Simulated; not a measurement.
# CrCuO2 (P1): convergence with k mesh

Aim: find how far k mesh must go before the results for CrCuO2 settle, at r2SCAN. This setting moves, with any that are tied to it; all else stays.

Program: an electronic-structure code. These are calculated values, not measurements. Logs are shortened: lines on timing, memory, paths and dates and some standing lists are left out, and cuts for length are marked.

## Step 1: The cell of the first run

The typed cell holds 4 atoms: a = 5.953 Å, b = 5.953 Å, c = 5.953 Å, α = 28.92°, β = 28.92°, γ = 28.92°.

The cell isn't the ideal one: atoms moved at random, drawn with an rms of 0.05 Å.

## Step 2: With k mesh 3 × 3 × 3

input.yaml reads:

```yaml
crystal:
  lattice:
    - [1.4867, 0.8583466452, 5.7]
    - [-1.4867, 0.8583466452, 5.7]
    - [0.0, -1.7166932904, 5.7]
  atoms:
    - { symbol: Cu, position: [-0.013731, 0.003453, 0.013153], spin: 0.6 }
    - { symbol: Cr, position: [0.50832, 0.497352, 0.491387], spin: 3.0 }
    - { symbol: O, position: [0.892534, 0.896779, 0.886135] }
    - { symbol: O, position: [0.104969, 0.116747, 0.099475] }
hamiltonian:
  xc: r2scan
  pseudopotentials: { kind: paw }
magnetization:
  spin_polarized: true
kpoints:
  mp_grid: { grid: [3, 3, 3] }
scf:
  occupations: { method: methfessel_paxton, width: 0.1 }
output:
  forces: true
  stress: true
  eigenvalues: true
```

Potentials or basis: built-in PAW.

The run is started by

```
$ dft run input.yaml --threads 2 --pin off --max-ram 5632MiB --backend cpu --events-out ev --progress --plain --runs-dir out
```

The log of the run:

```text
Warning: RAYON_NUM_THREADS=2 ignored (pool sized by the plan → 2); use --threads N
basis.fft_grid_basis auto: the FFT boxes are laid along the combinations [[1, 0, -1], [0, 1, -1], [0, 0, 1]] of the cell's own vectors, 2.973, 2.973 and 5.953 Å long. The dense box has 24×24×45 points. Along the cell's own vectors, as sized, it would have 45×45×45, 3.52 times as many. basis.fft_grid_basis: typed keeps the cell's own vectors: state it where this run's energies or levels are differenced outside the engine with another run's, or held beside a run that keeps those vectors.
Engine: dft, x86_64-unknown-linux-gnu
Pseudopotentials: kind: paw
Pseudopotential: Cu, paw, valence charge 19, recommended cutoff 500 eV (meta_gga), Cu.paw
Pseudopotential: Cr, paw, valence charge 14, recommended cutoff 500 eV (meta_gga), Cr.paw
Pseudopotential: O, paw, valence charge 6, recommended cutoff 500 eV (meta_gga), O.paw
Functional definition: r2SCAN
  parameter k0 = 0.174
  parameter k1 = 0.065
  parameter a1 = 4.9479
  exchange = r2scan_x(k0 = k0, k1 = k1, a1 = a1)
  correlation = r2scan_c
Crystal: 4 atoms, lattice volume = 43.643 Å³
Basis set: ecut = 500 eV, 1131 PW (Γ), FFT grids on a1−a3, a2−a3, a3, exchange–correlation on 96×96×180 points (64 copies of the dense FFT grid, shifted against one another)
Bands: 30, of which v1, the nominal top of the filled ones, is band 23 counted from 1 (22 counted from 0)
Symmetry: 1 space group operations
Space group: P1 (ITA 1), of the structure as read, at distance tolerance 3.5e-5 Å
Magnetic group: BNS 1.1 (UNI 1), of the structure as read, at distance tolerance 3.5e-5 Å
k-points: 14 of 27 (time reversal used)
Non-local potential: Cu, projectors of the file, l = 0: 3, l = 1: 2, l = 2: 3, l = 3: 1
Non-local potential: Cr, projectors of the file, l = 0: 3, l = 1: 2, l = 2: 3, l = 3: 1
Non-local potential: O, projectors of the file, l = 0: 2, l = 1: 2, l = 2: 1
PAW form: soft (Blöchl's): semilocal exchange-correlation on the pseudo side does not see the compensation charge
PAW frozen core: Cu, regenerated for the run's functional (the file was generated under x = pbe(κ = 0.804, μ = 0.2195149727645171), c = pbe(β = 0.06672455060314922))
PAW frozen core: Cr, regenerated for the run's functional (the file was generated under x = pbe(κ = 0.804, μ = 0.2195149727645171), c = pbe(β = 0.06672455060314922))
PAW frozen core: O, regenerated for the run's functional (the file was generated under x = pbe(κ = 0.804, μ = 0.2195149727645171), c = pbe(β = 0.06672455060314922))
PAW one-centre angular grid: Cu, 590 points (default); XC on 160 Gauss nodes
PAW one-centre angular grid: Cr, 590 points (default); XC on 160 Gauss nodes
PAW one-centre angular grid: O, 302 points (default); XC on 160 Gauss nodes
Initial density: superposition of atomic densities (chi_scale 0.1, normalization cell, long waves kept (reshape's long-wave potential 0.31 eV rms))
Starting moments: Σ|m| = 3.6 μB on 2 of 4 sites
Initial wavefunctions: pseudopotential atomic-orbital guess
Functional: x = r2scan, c = r2scan; τ floored in thin density (d = 2e-4 eV/Å³)
[... 10 lines left out ...]
SCF iter   8: F=—  HF=-11152.943558 eV  |F-HF|=—  |Δ(HF+E_count)|=   1.50e-5  Δρ=3.90e-4 (↑3.42e-4 ↓3.90e-4)  dr2=1.29e-4  dr2_τ=1.86e-6  dr2_m=6.41e-6  M=3.000 μB ∫|m|=3.063 μB  β_m=1.00  ethr=2.59e-6  ⟨swp⟩=1.5  Hψ=945  notcnv=0  defer=46  κ⁻¹=1.2e-3(r=4)
SCF iter   9: F=—  HF=-11152.943535 eV  |F-HF|=—  |Δ(HF+E_count)|=   2.33e-5  Δρ=2.12e-4 (↑1.70e-4 ↓2.12e-4)  dr2=3.53e-5  dr2_τ=6.21e-7  dr2_m=3.07e-7  M=3.000 μB ∫|m|=3.062 μB  β_m=1.00  ethr=2.88e-7  ⟨swp⟩=1.0  Hψ=840  notcnv=0  defer=46  κ⁻¹=2.5e-4(r=5)
SCF iter  10: F=—  HF=-11152.943541 eV  |F-HF|=—  |Δ(HF+E_count)|=         —  Δρ=7.59e-5 (↑7.59e-5 ↓6.24e-5)  dr2=6.56e-6  dr2_τ=5.82e-8  dr2_m=1.10e-7  M=3.000 μB ∫|m|=3.062 μB  β_m=1.20  ethr=7.83e-8  ⟨swp⟩=2.2  Hψ=1290  notcnv=0  defer=46
Mixer restart at iter 10: flushing history
iteration 10: the input's own smearing fills from here on; a Gaussian of 0.1 eV has filled iterations ahead of it
SCF iter  11: F=—  HF=-11152.943543 eV  |F-HF|=—  |Δ(HF+E_count)|=   1.14e-6  S|Δr|=    0.00e0  Δρ=3.18e-5 (↑3.18e-5 ↓2.88e-5)  dr2=1.03e-6  dr2_τ=3.63e-8  dr2_m=4.92e-8  M=3.000 μB ∫|m|=3.062 μB  β_m=1.20  ethr=1.46e-8  ⟨swp⟩=2.3  Hψ=1122  notcnv=0  defer=46  κ⁻¹=1.0e0(r=1)
SCF iter  12: F=—  HF=-11152.943543 eV  |F-HF|=—  |Δ(HF+E_count)|=   5.61e-7  S|Δr|=    0.00e0  Δρ=3.00e-5 (↑3.00e-5 ↓2.04e-5)  dr2=5.39e-7  dr2_τ=1.07e-8  dr2_m=1.67e-8  M=3.000 μB ∫|m|=3.062 μB  β_m=1.20  ethr=2.29e-9  ⟨swp⟩=2.5  Hψ=1347  notcnv=0  defer=46  κ⁻¹=1.4e-2(r=2)
SCF iter  13: F=—  HF=-11152.943544 eV  |F-HF|=—  |Δ(HF+E_count)|=   5.02e-7  S|Δr|=    0.00e0  Δρ=2.07e-5 (↑2.07e-5 ↓1.34e-5)  dr2=2.11e-7  dr2_τ=6.65e-9  dr2_m=1.17e-8  M=3.000 μB ∫|m|=3.061 μB  β_m=1.20  ethr=1.20e-9  ⟨swp⟩=1.3  Hψ=802  notcnv=0  defer=46  κ⁻¹=2.6e-3(r=3)
SCF iter  14: F=—  HF=-11152.943545 eV  |F-HF|=—  |Δ(HF+E_count)|=   8.97e-7  S|Δr|=    0.00e0  Δρ=7.95e-6 (↑7.95e-6 ↓4.35e-6)  dr2=2.48e-8  dr2_τ=6.35e-10  dr2_m=2.48e-9  M=3.000 μB ∫|m|=3.061 μB  β_m=1.20  ethr=2.22e-10  ⟨swp⟩=8.7  Hψ=3250  notcnv=0  κ⁻¹=3.8e-4(r=4)
SCF iter  15: F=-11152.943545 eV  HF=-11152.943545 eV  |F-HF|=8.74e-8  |Δ(HF+E_count)|=   1.72e-7  S|Δr|=    0.00e0  Δρ=3.31e-6 (↑3.31e-6 ↓1.58e-6)  dr2=2.65e-9  dr2_τ=8.96e-11  dr2_m=9.77e-10  M=3.000 μB ∫|m|=3.061 μB  ethr=5.50e-11  ⟨swp⟩=3.0  Hψ=2211  notcnv=0
SCF 1 converged in 15 iterations: F = -11152.943545 eV  dr2 = 2.65e-9
this state was not tested for a lower state beside it, because cold or Methfessel-Paxton smearing, or corrected tetrahedra, fill the levels in a way that the test cannot read (fill_not_monotonic; see scf.lower_state_search)
SCF converged after 15 iterations
Magnetization: 3.0000 μB (24.0000 up, 21.0000 down)
Absolute magnetization: 3.0620 μB (∫|ρ↑−ρ↓|, with the PAW one-centre terms)
Spin contamination: 0.0165 ħ² per cell (⟨S²⟩ above its minimum at these occupations)
Per-site moments (μB) at R_I (Å): [(-0.0030341109691208877, 0.7487427804467072), (2.429061248688597, 0.8096289766974099), (0.008861819854967201, 0.770137729543117), (0.009620625992651783, 0.7487427804467072)]
Free energy (F): -11152.943545 eV
Harris-Foulkes:  -11152.943545 eV  (|F-HF|=8.74e-8)
Internal energy: -11152.943545 eV  (E = F + TS)
E sigma→0 (E₀):  -11152.943545 eV
Fermi energy:    12.274359 eV
Step filling:    the computed levels leave a gap of 1.7868 eV = 17.9 smearing widths at the electron count; against every level under it full and every level over it empty, smearing changes F+E_penalty+E_count by +8.33e-35 meV and its σ→0 estimate by -3.27e-33 meV
--- Per-component energies (eV) ---
  E_band       = -724.342615
  E_kinetic    = 992.333072
  E_local      = -6913.026904  (includes V_loc(G=0)·N_el)
  E_nonlocal   = 576.307265
  E_hartree    = 2967.348805
  E_xc         = -365.619808
  E_vxc        = -531.223278  (∫ρ·V_xc dr)
  E_paw        = -3205.318109  (= ΣΔE_a)
  E_vpaw       = -817.687011  (= ΣTr[D̂ρ^β])
  E_aug_tail   = 0.002287  (compensation charges beyond the density's cutoff)
  E_vtau       = 34.257031  (kinetic-family band-sum trace: ∫τ·v_τ [+ j·A + Jᵃ·Aᵃ] dr)
  E_ewald      = -5204.332836
  E_core_change = -0.637317  (= ΣΔE_core)
  E_smearing   = 0.000000  (= −TS)
  E_closure    = -0.000000  (closes the sum)
  Σ components = -11152.943545   (vs F -11152.943545, Δ=0.00e0)
--- Forces (eV/Å), atoms counted from 1 ---
  atom   1  Cu     0.03622332     0.15587809    -0.70605629
  atom   2  Cr    -0.43778377    -0.02941795     0.29553605
  atom   3  O      0.12373502    -0.04827134     0.15351753
  atom   4  O      0.27781596    -0.07817791     0.25700054
  max |Σ_I F_I| component: 1.09e-5 eV/Å
--- Stress (GPa, compression-positive) ---
       -0.397318       0.263094      -0.478863
        0.263096      -0.324896       0.232147
       -0.478819       0.232174      -2.143873
  P = ⅓ Tr σ = -0.9554 GPa (-9.554 kbar)
--- Band table (eV; the first three rows and the last of 28) ---
  k-point 0 ↑: bands = ["-104.1696", "-64.4336", "-60.1791", "-59.9177", "-59.9168", "-34.6428", "-34.5622", "-34.5609", "-9.7984", "-8.3257", "3.0928", "5.6116", "5.6253", "7.3935", "7.7143", "8.5944", "8.6061", "9.4062", "9.4090", "9.5428", "9.5510", "10.0499", "10.0784", "10.2718", "14.0779", "14.8393", "14.8921", "18.7767", "20.6741", "24.9416"]
  k-point 1 ↑: bands = ["-104.1689", "-64.4189", "-60.1782", "-59.9259", "-59.9201", "-34.6993", "-34.6169", "-34.5922", "-8.9895", "-8.4160", "4.2560", "4.5078", "5.6379", "6.1976", "7.2351", "7.2979", "8.8017", "9.5871", "9.7557", "9.8091", "9.9439", "10.4513", "10.6414", "10.6974", "14.0508", "14.6367", "14.7954", "19.9723", "21.6824", "23.4948"]
  k-point 2 ↑: bands = ["-104.1689", "-64.4189", "-60.1782", "-59.9266", "-59.9194", "-34.6996", "-34.6172", "-34.5911", "-8.9917", "-8.4140", "4.2394", "4.5186", "5.6480", "6.1648", "7.2459", "7.2919", "8.8049", "9.5936", "9.7634", "9.7992", "9.9438", "10.4795", "10.6388", "10.6733", "14.0381", "14.6784", "14.7988", "19.9705", "21.6778", "23.4813"]
  k-point 13 ↓: bands = ["-104.1793", "-60.7513", "-60.1929", "-59.9352", "-59.9280", "-31.0438", "-30.9054", "-30.8276", "-8.8204", "-8.4765", "4.5831", "5.2231", "6.1579", "6.5895", "6.8720", "7.3439", "8.8903", "9.8807", "9.9388", "10.1467", "10.2761", "13.3975", "14.4055", "15.0721", "15.1982", "16.0242", "16.4629", "20.7418", "21.5343", "24.9533"]
```

Wall time 21 s (2 threads of Intel Xeon at 2.50GHz (Skylake/Cascade Lake), shared host); peak memory 0.47 GiB.

What came out:

```yaml
Free_energy: -11152.9435 eV
Pressure: -1.0 GPa
Largest_force: 0.724 eV/Å
Band_gap_on_the_k_mesh: 1.79 eV, indirect (least direct gap 2.28 eV)
Net_moment: 3.00 μB per cell
Absolute_moment: 3.06 μB per cell
Site_moments: Cu -0.00; Cr +2.43; O +0.01 μB
```

## Step 3: With k mesh 4 × 4 × 4

input.yaml, as its differences from that of step 2:

```diff
@@ -16,3 +16,3 @@
 kpoints:
-  mp_grid: { grid: [3, 3, 3] }
+  mp_grid: { grid: [4, 4, 4] }
 scf:
```

Potentials or basis: built-in PAW.

The run is started by

```
$ dft run input.yaml --threads 2 --pin off --max-ram 5632MiB --backend cpu --events-out ev --progress --plain --runs-dir out
```

Run time: 36 s. Hardware: 2 threads of Intel Xeon at 2.50GHz (Skylake/Cascade Lake), shared host; peak memory 0.52 GiB.

What came out:

| Property | Result |
| --- | --- |
| Free energy | -11152.9105 eV |
| Pressure | -0.1 GPa |
| Largest force | 0.720 eV/Å |
| Band gap on the k mesh | 1.92 eV, indirect (least direct gap 2.10 eV) |
| Net moment | 3.00 μB per cell |
| Absolute moment | 3.05 μB per cell |
| Site moments | Cu +0.00; Cr +2.43; O +0.01 μB |

## Step 4: With k mesh 5 × 5 × 5

input.yaml, as its differences from that of step 3:

```diff
@@ -16,3 +16,3 @@
 kpoints:
-  mp_grid: { grid: [4, 4, 4] }
+  mp_grid: { grid: [5, 5, 5] }
 scf:
```

The run is started by

```
$ dft run input.yaml --threads 2 --pin off --max-ram 5632MiB --backend cpu --events-out ev --progress --plain --runs-dir out
```

Wall time 54 s (2 threads of Intel Xeon at 2.50GHz (Skylake/Cascade Lake), shared host); peak memory 0.57 GiB.

Results:

```yaml
Free_energy: -11152.9246 eV
Pressure: -0.4 GPa
Largest_force: 0.721 eV/Å
Band_gap_on_the_k_mesh: 1.95 eV, indirect (least direct gap 2.40 eV)
Net_moment: 3.00 μB per cell
Absolute_moment: 3.05 μB per cell
Site_moments: Cu +0.00; Cr +2.43; O +0.01 μB
```

## Step 5: With k mesh 6 × 6 × 6

input.yaml, as its differences from that of step 4:

```diff
@@ -16,3 +16,3 @@
 kpoints:
-  mp_grid: { grid: [5, 5, 5] }
+  mp_grid: { grid: [6, 6, 6] }
 scf:
```

The run is started by

```
$ dft run input.yaml --threads 2 --pin off --max-ram 5632MiB --backend cpu --events-out ev --progress --plain --runs-dir out
```

It took 82 s on 2 threads of Intel Xeon at 2.50GHz (Skylake/Cascade Lake), shared host; peak memory 0.66 GiB.

Results:

```
Free energy            : -11152.9241 eV
Pressure               : -0.3 GPa
Largest force          : 0.721 eV/Å
Band gap on the k mesh : 1.75 eV, indirect (least direct gap 2.11 eV)
Net moment             : 3.00 μB per cell
Absolute moment        : 3.05 μB per cell
Site moments           : Cu +0.00; Cr +2.43; O +0.01 μB
```

## Step 6: With k mesh 8 × 8 × 8

input.yaml, as its differences from that of step 5:

```diff
@@ -16,3 +16,3 @@
 kpoints:
-  mp_grid: { grid: [6, 6, 6] }
+  mp_grid: { grid: [8, 8, 8] }
 scf:
```

Potentials or basis: built-in PAW.

The run is started by

```
$ dft run input.yaml --threads 2 --pin off --max-ram 5632MiB --backend cpu --events-out ev --progress --plain --runs-dir out
```

Wall time 3.1 min (2 threads of Intel Xeon at 2.50GHz (Skylake/Cascade Lake), shared host); peak memory 0.97 GiB.

Results (log left out):

| Property | Result |
| --- | --- |
| Free energy | -11152.9243 eV |
| Pressure | -0.3 GPa |
| Largest force | 0.721 eV/Å |
| Band gap on the k mesh | 1.83 eV, indirect (least direct gap 2.11 eV) |
| Net moment | 3.00 μB per cell |
| Absolute moment | 3.05 μB per cell |
| Site moments | Cu +0.00; Cr +2.43; O +0.01 μB |

## Step 7: With k mesh 9 × 9 × 9

input.yaml, as its differences from that of step 6:

```diff
@@ -16,3 +16,3 @@
 kpoints:
-  mp_grid: { grid: [8, 8, 8] }
+  mp_grid: { grid: [9, 9, 9] }
 scf:
```

The run is started by

```
$ dft run input.yaml --threads 2 --pin off --max-ram 5632MiB --backend cpu --events-out ev --progress --plain --runs-dir out
```

Run time: 4.3 min. Hardware: 2 threads of Intel Xeon at 2.50GHz (Skylake/Cascade Lake), shared host; peak memory 1.2 GiB.

The run converged. Its results:

| Item | Value |
| --- | --- |
| Free energy | -11152.9243 eV |
| Pressure | -0.3 GPa |
| Largest force | 0.721 eV/Å |
| Band gap on the k mesh | 1.72 eV, indirect (least direct gap 2.23 eV) |
| Net moment | 3.00 μB per cell |
| Absolute moment | 3.05 μB per cell |
| Site moments | Cu +0.00; Cr +2.43; O +0.01 μB |

## Step 8: With k mesh 12 × 12 × 12

input.yaml, as its differences from that of step 7:

```diff
@@ -16,3 +16,3 @@
 kpoints:
-  mp_grid: { grid: [9, 9, 9] }
+  mp_grid: { grid: [12, 12, 12] }
 scf:
```

The run is started by

```
$ dft run input.yaml --threads 2 --pin off --max-ram 5632MiB --backend cpu --events-out ev --progress --plain --runs-dir out
```

It took 9.5 min on 2 threads of Intel Xeon at 2.50GHz (Skylake/Cascade Lake), shared host; peak memory 2.2 GiB.

Results (log left out):

```
Free energy            : -11152.9243 eV
Pressure               : -0.3 GPa
Largest force          : 0.721 eV/Å
Band gap on the k mesh : 1.71 eV, indirect (least direct gap 2.11 eV)
Net moment             : 3.00 μB per cell
Absolute moment        : 3.05 μB per cell
Site moments           : Cu +0.00; Cr +2.43; O +0.01 μB
```

## Step 9: With k mesh 14 × 14 × 14

input.yaml, as its differences from that of step 8:

```diff
@@ -16,3 +16,3 @@
 kpoints:
-  mp_grid: { grid: [12, 12, 12] }
+  mp_grid: { grid: [14, 14, 14] }
 scf:
```

Potentials or basis: built-in PAW.

The run is started by

```
$ dft run input.yaml --threads 2 --pin off --max-ram 5632MiB --backend cpu --events-out ev --progress --plain --runs-dir out
```

Wall time 15 min (2 threads of Intel Xeon at 2.50GHz (Skylake/Cascade Lake), shared host); peak memory 3.2 GiB.

Results (log left out):

```
Free energy            : -11152.9243 eV
Pressure               : -0.3 GPa
Largest force          : 0.721 eV/Å
Band gap on the k mesh : 1.72 eV, indirect (least direct gap 2.11 eV)
Net moment             : 3.00 μB per cell
Absolute moment        : 3.05 μB per cell
Site moments           : Cu +0.00; Cr +2.43; O +0.01 μB
```

## Step 10: The series at a glance

```
      k mesh  energy less the tightest run, at zero smearing (meV/atom)  pressure (GPa)  largest force (eV/Å)  absolute moment (μB)  gap on the mesh (eV)  SCF cycles  CPU time (s)  peak memory (GiB)
   3 × 3 × 3                                                      -4.80           -0.96                 0.724                  3.06                 1.787          15            38               0.47
   4 × 4 × 4                                                       3.47           -0.14                 0.720                  3.05                 1.919          15            66               0.52
   5 × 5 × 5                                                      -0.06           -0.38                 0.721                  3.05                 1.952          15            99               0.57
   6 × 6 × 6                                                       0.07           -0.34                 0.721                  3.05                 1.751          15           150               0.66
   8 × 8 × 8                                                       0.00           -0.35                 0.721                  3.05                 1.827          15           340               0.97
   9 × 9 × 9                                                       0.00           -0.35                 0.721                  3.05                 1.718          15           490                1.2
12 × 12 × 12                                                       0.00           -0.35                 0.721                  3.05                 1.714          15          1100                2.2
14 × 14 × 14                                                       0.00           -0.35                 0.721                  3.05                 1.715          15          1700                3.2
```

Against the tightest run, the energy stays within 1 meV/atom from 5 × 5 × 5 on; the pressure stays within 0.1 GPa from 5 × 5 × 5 on; the largest force stays within 0.005 eV/Å from 3 × 3 × 3 on; the absolute moment stays within 0.02 μB from 3 × 3 × 3 on; the gap on the mesh stays within 0.01 eV from 9 × 9 × 9 on. Meshes of other sizes hit other points, so gaps and Fermi surfaces needn't settle smoothly. The tightest run that finished is the yardstick and may itself not be fully converged.

Caveats: the magnetic or orbital state may not be the lowest; only a ferromagnetic start was run, and an antiferromagnetic order may lie lower in energy; the PAW data sets come from PBE, with cores solved anew for the run's functional, which leaves a small shift of forces and pressure.
